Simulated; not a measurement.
Input and command of a calculation (plane waves; scalar-relativistic PAW potentials unless the input names others):

```yaml
crystal:
  lattice:
    - [0.0, 2.2547409994, 2.2547409994]
    - [2.2547409994, 0.0, 2.2547409994]
    - [2.2547409994, 2.2547409994, 0.0]
  atoms:
    - { symbol: Ti, position: [0.0, 0.0, 0.0] }
    - { symbol: H, position: [0.25, 0.25, 0.25] }
    - { symbol: H, position: [0.75, 0.75, 0.75] }
basis:
  ecutwfc: 420
kpoints:
  mp_grid: { grid: [16, 16, 16] }
hamiltonian:
  xc: pbe
  hubbard: { sites: [{ species: Ti, l: f, u_eff: 4.0 }] }
scf:
  occupations: { method: gaussian, width: 0.1 }
  max_iter: 100
output:
  forces: true
  eigenvalues: true
  stress: true
```

```bash
dft run input.yaml --threads 1 --pin off --max-ram 2560MiB --backend cpu --events-out ev --progress --plain --runs-dir out
```

What is wrong with this input?

The program refuses it, because of a U on a shell that isn't there (hamiltonian.hubbard: not typed → {"sites": [{"species": "Ti", "l": "f", "u_eff": 4.0}]}). Without that key it is accepted.

Abridged log:
```
Error: inconsistent input (hamiltonian.hubbard.sites[].l, hamiltonian.hubbard.sites[].shell): the file of Ti doesn't list 4f, and it can't be added: PBE doesn't bind the shell 4f of the free atom, whose level lies at +1.05 eV. Type an atom or ion with it (hamiltonian.pseudopotentials.projection_atoms), take another file or name another shell
```